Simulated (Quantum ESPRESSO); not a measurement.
The system is TiSi.

```xyz
2
Lattice="3.7989 0.0000 0.0000 0.0000 1.8067 2.1395 0.0000 -1.8067 2.1395" Properties=species:S:1:pos:R:3 pbc="T T T"
Ti    0.0000    0.0000    0.1919
Si    1.8995    0.0000    2.3819
```

The cell comes from a database or a generator and needn't be the stable form of this composition.

Base run:

```yaml
Program: Quantum ESPRESSO 7.5
Functional: PBEsol
Potentials_or_basis: GBRV 1.5 PBEsol
Cutoff: 612 eV
Density_cutoff: 4898 eV
k_mesh: 7 × 10 × 10
Occupations: fermi-dirac, width 0.05 eV
Spin: no spin polarisation
```

Its results: band gap on the k mesh none (metal or under the smearing width); pressure -4.5 GPa; largest force 0.042 eV/Å.

The run is repeated on the same cell with these changes: functional from PBEsol to LDA; potentials or basis from GBRV 1.5 PBEsol to GBRV 1.5 LDA. What comes out?

Band gap on the k mesh none (metal or under the smearing width); pressure -8.0 GPa; largest force 0.033 eV/Å.

Wall-clock times with 2 atoms in the input: PBEsol single point, 15 s; LDA band structure, 16 s. They ran on 2 MPI ranks of Arm Neoverse V2. The times give a sense of scale, and aren't a controlled comparison. The hosts were shared, so the times are rough.
